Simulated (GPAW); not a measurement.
# MoW (Cmmm) in GPAW: convergence with convergence criteria

Aim: find how far convergence criteria must go before the results for MoW settle, at PBE. This setting moves, with any that are tied to it; all else stays.

All numbers are computed with GPAW 26.7.0; they aren't measurements. Logs are shortened: lines on timing, memory, paths and dates and some standing lists are left out, and cuts for length are marked. The log counts tension as positive stress, the text compression.

## 1. The crystal as given

The structure is orthorhombic, space group Cmmm (No. 65). The conventional cell has a = 3.159 Å, b = 4.469 Å, c = 4.487 Å, α = 90.00°, β = 90.00°, γ = 90.00°. W (site symmetry mmm) is surrounded by 4 W at 2.74 Å and 4 Mo at 2.74 Å. Around Mo (site symmetry mmm) lie 4 Mo at 2.74 Å and 4 W at 2.74 Å.

The cell comes from a database or a generator and needn't be the stable form of this composition.

## 2. With convergence criteria density=0.001 energy=0.01 eigenstates=0.0001

Contents of run.py:

```python
from ase.dft.bandgap import bandgap
from ase.io import read, write
from ase.units import GPa
from gpaw import GPAW, PW

atoms = read('POSCAR')

calc = GPAW(mode=PW(600),
            xc='PBE',
            kpts={'size': (8, 8, 5), 'gamma': True},
            occupations={'name': 'fermi-dirac', 'width': 0.05},
            nbands=27,
            convergence={'density': 0.001, 'energy': 0.01, 'eigenstates': 0.0001},
            maxiter=100,
            txt='gpaw.txt')
atoms.calc = calc
energy = atoms.get_potential_energy()
forces = atoms.get_forces()
stress = atoms.get_stress()
calc.write('gs.gpw')
write('result.traj', atoms)
print(f'Energy: {energy:.6f} eV')
print('Forces (eV/A):')
print(forces.round(4))
print('Stress (GPa):', (stress / GPa).round(3))
print('Fermi level:', round(calc.get_fermi_level(), 4), 'eV')
print(f'Gap: {bandgap(calc)[0]:.4f} eV, direct: {bandgap(calc, direct=True)[0]:.4f} eV')
```

Contents of POSCAR:

```
MoW
1.0
    1.5792827000     -2.2342993900      0.0000000000
    1.5792827000      2.2342993900      0.0000000000
    0.0000000000      0.0000000000      4.4865940400
W Mo
1 1
Direct
    0.5000000000      0.5000000000      0.5000000000
    0.0000000000      0.0000000000      0.0000000000
```

Potentials or basis: GPAW PAW data sets (gpaw-data 1.2.1), pw.

Started as:

```console
> OMP_NUM_THREADS=1 python run.py
```

gpaw.txt:

```text
__  _  _
 | _ |_)|_||  |
 |__||  | ||/\| - 26.7.0

Input parameters:
  mode=PW(ecut=600.0),
  convergence={'density': 0.001, 'energy': 0.01, 'eigenstates': 0.0001},
  kpts=MonkhorstPack(size=(8, 8, 5), gamma=True),
  maxiter=100,
  nbands=27,
  occupations=Occupations(name='fermi-dirac', width=0.05),
  xc=XC(name='PBE')

Diagonalizing LCAO Hamiltonian
Converting LCAO to pw mode

           W

       Mo

Atoms  # Å, Bohr magnetons
|   | symbol |        x |        y |        z |    initial magnetic moments |
|---|--------|----------|----------|----------|-----------------------------|
| 0 |      W | 1.579283 | 0.000000 | 2.243297 | ( 0.0000,  0.0000,  0.0000) |
| 1 |     Mo | 0.000000 | 0.000000 | 0.000000 | ( 0.0000,  0.0000,  0.0000) |

Unit cell  # Å
| periodic |        x |         y |        z |  lengths |     angles |
|----------|----------|-----------|----------|----------|------------|
|      yes | 1.579283 | -2.234299 | 0.000000 | 2.736097 |  90.000000 |
|      yes | 1.579283 |  2.234299 | 0.000000 | 2.736097 |  90.000000 |
|      yes | 0.000000 |  0.000000 | 4.486594 | 4.486594 | 109.491928 |

Number of symmetries: 8
Symmetry operations  # r_c * U_cc + t_c -> r_c
|   | kind |            matrix            |
|---|------|------------------------------|
| 0 |  E   |  1, 0, 0,  0, 1, 0,  0, 0, 1 |
| 1 |  σ   |  1, 0, 0,  0, 1, 0,  0, 0,-1 |
| 2 |  σ   |  0, 1, 0,  1, 0, 0,  0, 0, 1 |
| 3 |  C2  |  0, 1, 0,  1, 0, 0,  0, 0,-1 |
| 4 |  σ   |  0,-1, 0, -1, 0, 0,  0, 0, 1 |
| 5 |  C2  |  0,-1, 0, -1, 0, 0,  0, 0,-1 |
| 6 |  C2  | -1, 0, 0,  0,-1, 0,  0, 0, 1 |
| 7 |  i   | -1, 0, 0,  0,-1, 0,  0, 0,-1 |

BZ-sampling:
  Number of BZ points: 320
  Number of IBZ points: 63

  Monkhorst-Pack size: [8, 8, 5]
  Monkhorst-Pack shift: [0.0625, 0.0625, 0.0]

K-points  # in reciprocal-cell coordinates
|     |                                coordinates |     weight |
|-----|--------------------------------------------|------------|
|   0 | (  0.00000000,   0.00000000,   0.00000000) | 0.00312500 |
|   1 | (  0.00000000,   0.00000000,   0.20000000) | 0.00625000 |
|   2 | (  0.00000000,   0.00000000,   0.40000000) | 0.00625000 |
|   3 | (  0.12500000,  -0.12500000,   0.00000000) | 0.00625000 |
|   4 | (  0.12500000,  -0.12500000,   0.20000000) | 0.01250000 |
|   5 | (  0.12500000,  -0.12500000,   0.40000000) | 0.01250000 |
|   6 | (  0.12500000,   0.00000000,   0.00000000) | 0.01250000 |
|   7 | (  0.12500000,   0.00000000,   0.20000000) | 0.02500000 |
|   8 | (  0.12500000,   0.00000000,   0.40000000) | 0.02500000 |
|   9 | (  0.12500000,   0.12500000,   0.00000000) | 0.00625000 |
| ... |                                            |            |
|  62 | (  0.50000000,   0.50000000,   0.40000000) | 0.00625000 |

Plane wave coefficients: 1074
Cutoff: 600.0 eV

Spin-components: 1 (collinear spins)
Bands:           27
Projectors:      12
Spin-degeneracy: 2
Datatype:        complex128

Parallelization:
  kpt:    1
  domain: 1
  band:   1

Density:
  Valence electrons: 28.0
  Components: 1
  Grid points: [16 16 27]
  Charge: 0.0  # |e|

Potential:
  Grid points: [16 16 27]

species:
  W:
    name:    Tungsten
    Z:       74.0
    valence: 14
    core:    60
    charge:  0.0  # [|e|]
    compensation charges:
      type: gauss
      rc: 0.40  # [Å]
      lmax: 2
    cutoffs:
      filter: 2.36  # [Å]
      core: 3.02  # [Å]
    projectors
    | kind |    occ | energy [eV] | rcut [Å] |
    |------|--------|-------------|----------|
    |   5s |  2.000 |     -78.830 |    1.344 |
    |   6s |  2.000 |      -5.697 |    1.344 |
    |   5p |  6.000 |     -43.233 |    1.355 |
    |   6p |  0.000 |      -1.367 |    1.355 |
    |   5d |  4.000 |      -4.494 |    1.228 |
    |    d |        |      22.717 |    1.228 |

    Using partial waves for W as LCAO basis

  Mo:
    name:    Molybdenum
    Z:       42.0
    valence: 14
    core:    28
    charge:  0.0  # [|e|]
    compensation charges:
      type: gauss
      rc: 0.38  # [Å]
      lmax: 2
    cutoffs:
      filter: 2.16  # [Å]
      core: 1.42  # [Å]
    projectors
    | kind |    occ | energy [eV] | rcut [Å] |
    |------|--------|-------------|----------|
    |   4s |  2.000 |     -64.307 |    1.238 |
    |   5s |  1.000 |      -4.084 |    1.238 |
    |   4p |  6.000 |     -38.491 |    1.296 |
    |   5p |  0.000 |      -1.044 |    1.296 |
    |   4d |  5.000 |      -3.754 |    1.296 |
    |    d |        |      23.458 |    1.296 |

    Using partial waves for Mo as LCAO basis

Reference energy: -548905.744287  # eV

eigensolver:
  PPCG
  Converge bands: occupied
  niter=2

density mixing:
  MSR1-Mixer
  Pratt-step length: 0.05
  Maximum mixing coefficient: 0.75
  Old densities: 10
  SVD Regularization: 0.005
  Good broyden scale: 1.0
  Trust region scale: 1.0
  Backstep threshold: 4.0
  History deletion threshold: 6.0
  Fourier metric: weight=20.0, sigma=0.015

occupation numbers:
  Fermi-Dirac:
    width: 0.0500  # eV

poisson solver:
  ecut: 4800.0  # eV

xc functional:
  name: PBE with 2 nearest neighbor stencil

convergence criteria:
- Maximum integral of absolute [dens]ity change: 0.001 electrons / valence electron
- Maximum [total energy] change in last 3 cyles: 0.01 eV / valence electron
- Maximum integral of absolute [eigenst]ate change: 0.0001 eV^2 / valence electron
maximum number of iterations: 100

SCF iterations
|iter     | |      energy | eigst |  dens |
|---------|-|-------------|-------|-------|
|iter:   1| |  -24.467532 | +0.19 |       |
|iter:   2| |  -23.924138 | -2.30 | -1.05 |
|iter:   3| |  -23.010243 | -1.79 | -1.11 |
|iter:   4| |  -22.841793 | -2.07 | -1.43 |
|iter:   5| |  -22.844979c| -3.85 | -2.03 |
|iter:   6| |  -22.846141c| -4.14c| -2.29 |
|iter:   7| |  -22.845974c| -5.08c| -3.00c|

Converged in 7 steps
Energy contributions relative to reference atoms: (reference = -548905.744287)

Energy contributions:
  Kinetic:          -5.910872
  Coulomb:          -1.489452
  Zero:             -0.245723
  External:          0.000000
  Xc:              -15.196160
  Entropy:          -0.007536
  Spinorbit:         0.000000
  ----------------------------
  Free energy:     -22.849742
  Extrapolated:    -22.845974

dipole moment: (-11.821533, 0.000000, -16.791933)  # |e|*Ang

Fermi level: 13.891
Eigenvalues  # (at kpt = [0.000, 0.000, 0.000])
| band index |      eig [eV] | occ [0-2] |
|------------|---------------|-----------|
|          0 |       -59.938 |     2.000 |
|        ... |               |           |
|          6 |       -20.899 |     2.000 |
|          7 |       -20.711 |     2.000 |
|          8 |         5.436 |     2.000 |
|          9 |         8.427 |     2.000 |
|         10 |        10.571 |     2.000 |
|         11 |        12.672 |     2.000 |
[... 8 lines left out ...]
|         20 |        25.222 |     0.000 |
|         21 |        25.890 |     0.000 |
|        ... |               |           |
|         26 |        36.722 |     0.000 |

No gap
No difference between direct/indirect transitions

Forces  # eV/Ang
|        x |       y |       z |
|----------|---------|---------|
| -0.00000 | 0.00000 | 0.00000 |  # W    0
|  0.00000 | 0.00000 | 0.00000 |  # Mo   1

Stress tensor  # eV/Ang^3
|         x |         y |         z |
|-----------|-----------|-----------|
| -0.014524 |  0.000000 |  0.000000 |
|  0.000000 | -0.023820 |  0.000000 |
|  0.000000 |  0.000000 | -0.003640 |

# Writing to gs.gpw (mode='')
```

It took 24 s on 1 thread of Arm Neoverse V1, shared host; peak memory 0.17 GiB.

What came out:

```
Free energy            : -22.8497 eV
Pressure               : 2.2 GPa
Band gap on the k mesh : none (metal or under the smearing width)
```

## 3. With convergence criteria default

Changes to run.py since step 2:

```diff
@@ -12,3 +12,2 @@
             nbands=27,
-            convergence={'density': 0.001, 'energy': 0.01, 'eigenstates': 0.0001},
             maxiter=100,
```

POSCAR is that of step 2.

Potentials or basis: GPAW PAW data sets (gpaw-data 1.2.1), pw.

Started as:

```console
> OMP_NUM_THREADS=1 python run.py
```

It took 30 s on 1 thread of Arm Neoverse V1, shared host; peak memory 0.17 GiB.

It converged, with:

```yaml
Free_energy: -22.8497 eV
Pressure: 2.4 GPa
Band_gap_on_the_k_mesh: none (metal or under the smearing width)
```

## 4. With convergence criteria density=1e-05 energy=1e-05

Changes to run.py since step 3:

```diff
@@ -12,2 +12,3 @@
             nbands=27,
+            convergence={'density': 1e-05, 'energy': 1e-05},
             maxiter=100,
```

POSCAR is that of step 3.

Started as:

```console
> OMP_NUM_THREADS=1 python run.py
```

Wall time 31 s (1 thread of Arm Neoverse V1, shared host); peak memory 0.17 GiB.

The run converged. Its results:

```yaml
Free_energy: -22.8497 eV
Pressure: 2.4 GPa
Band_gap_on_the_k_mesh: none (metal or under the smearing width)
```

## 5. With convergence criteria density=1e-05 forces=0.0001

Changes to run.py since step 4:

```diff
@@ -12,3 +12,3 @@
             nbands=27,
-            convergence={'density': 1e-05, 'energy': 1e-05},
+            convergence={'density': 1e-05, 'forces': 0.0001},
             maxiter=100,
```

POSCAR is that of step 4.

Started as:

```console
> OMP_NUM_THREADS=1 python run.py
```

It took 32 s on 1 thread of Arm Neoverse V1, shared host; peak memory 0.17 GiB.

It converged, with:

```yaml
Free_energy: -22.8497 eV
Pressure: 2.4 GPa
Band_gap_on_the_k_mesh: none (metal or under the smearing width)
```

## 6. With convergence criteria density=1e-06 energy=1e-06 eigenstates=1e-10

Changes to run.py since step 5:

```diff
@@ -12,3 +12,3 @@
             nbands=27,
-            convergence={'density': 1e-05, 'forces': 0.0001},
+            convergence={'density': 1e-06, 'energy': 1e-06, 'eigenstates': 1e-10},
             maxiter=100,
```

POSCAR is that of step 5.

Potentials or basis: GPAW PAW data sets (gpaw-data 1.2.1), pw.

Started as:

```console
> OMP_NUM_THREADS=1 python run.py
```

It took 37 s on 1 thread of Arm Neoverse V1, shared host; peak memory 0.17 GiB.

The run converged. Its results:

```yaml
Free_energy: -22.8497 eV
Pressure: 2.4 GPa
Band_gap_on_the_k_mesh: none (metal or under the smearing width)
```

## 7. The series at a glance

```tsv
convergence criteria	energy less the tightest run, at zero smearing (meV/atom)	pressure (GPa)	SCF cycles	CPU time (s)	peak memory (GiB)
density=0.001 energy=0.01 eigenstates=0.0001	0.00	2.24	7	24	0.17
default	0.00	2.37	9	30	0.17
density=1e-05 energy=1e-05	0.00	2.38	10	31	0.17
density=1e-05 forces=0.0001	0.00	2.38	11	32	0.17
density=1e-06 energy=1e-06 eigenstates=1e-10	0.00	2.38	12	37	0.17
```

Against the tightest run, the energy stays within 1 meV/atom from density=0.001 energy=0.01 eigenstates=0.0001 on; the pressure stays within 0.1 GPa from default on. The tightest run that finished is the yardstick and may itself not be fully converged.
